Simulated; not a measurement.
**Polymorphs of AlNi**

These are results of DFT PBE, scalar-relativistic, plane waves, PAW, not measurements. Settings: cutoff 420 eV, Γ-centred meshes spaced at most about 0.3 Å⁻¹, and about 0.25 Å⁻¹ or finer for metals (2π included), Gaussian smearing. No spin polarisation.

The zero of energy is the elements' standard structures at the same level; no fitted shifts are applied.

These are static total energies at zero pressure. Only the structures computed here compete, so a lower one can exist. A magnetic state wasn't ruled out in cells without spin, among them Pm-3m, P6_3/mmc, R-3m, P6/mmm, F-43m.

Invented guesses and database cells were relaxed alike, and ends that match in structure were merged. ΔE counts from the first row. Coordination counts all near atoms (those within 1.25 times the shortest distance at each site; a plus sign parts nearer from farther groups; a slash parts the counts of unlike sites). The ends were matched against large subsets of the Crystallography Open Database and the Materials Project, so a missing match doesn't prove that a structure is unreported.

| # | reached from | type and space group | atoms | Å³/atom | coordination | ΔE (meV/atom) | gap on mesh (eV) | in databases |
| --- | --- | --- | --- | --- | --- | --- | --- | --- |
| 1 | a cell as deposited in COD | caesium chloride, Pm-3m (No. 221) | 2 | 12.1 | Al 8+6, Ni 8+6 | 0 | 0.00 | COD |
| 2 | Al and Ni ordered on hcp sites | P-6m2 (No. 187) | 2 | 12.6 | Al 6+6, Ni 6+6 | 187 | 0.00 | no match |
| 3 | nickel arsenide type (P6_3/mmc) | P6_3/mmc (No. 194) | 4 | 12.6 | Al 12, Ni 12 | 228 | 0.00 | no match |
| 4 | a Materials Project cell (its symmetry changed) | CuPt (L1_1), R-3m (No. 166) | 2 | 12.6 | Al 12, Ni 12 | 241 | 0.00 | Materials Project, symmetry changed |
| 5 | CoSn type (P6/mmm) | CoSn, P6/mmm (No. 191) | 6 | 15.1 | Al 10, Ni 6/6+3 | 668 | 0.00 | no match |
| 6 | zinc blende type (F-43m) | zinc blende, F-43m (No. 216) | 2 | 19.2 | Al 4, Ni 4 | 1136 | 0.00 | no match |

The lowest: Space group Pm-3m (No. 221), cubic, a = 2.893 Å. Al has 8 Ni at 2.51 Å and 6 Al at 2.89 Å; around Ni lie 8 Al at 2.51 Å and 6 Ni at 2.89 Å. Its energy over the elements is −0.65 eV/atom. It is a structure that the Crystallography Open Database (COD) lists.

```yaml
crystal:
  lattice:
    - [2.89302, 0.00000, 0.00000]
    - [0.00000, 2.89302, 0.00000]
    - [0.00000, 0.00000, 2.89302]
  atoms:
    - { symbol: Al, position: [0.00000, 0.00000, 0.00000] }
    - { symbol: Ni, position: [0.50000, 0.50000, 0.50000] }
```

The second: Space group P-6m2 (No. 187), hexagonal, a = 2.759 Å, c = 3.818 Å. Around Al lie 6 Ni at 2.49 Å and 6 Al at 2.76 Å; Ni has 6 Al at 2.49 Å and 6 Ni at 2.76 Å. Counting all near atoms, the first has Al 8+6, Ni 8+6 and the second has Al 6+6, Ni 6+6. Cells relaxed within their symmetry can be saddle points.

```
Al Ni
1.0
     2.75871    0.00000    0.00000
    -1.37936    2.38911    0.00000
     0.00000    0.00000    3.81819
Al Ni
1 1
Direct
  0.00000 0.00000 0.50000
  0.33333 0.66667 0.00000
```

Some structure types and database cells were kept out of the candidates from the start, so a known form may be missing.
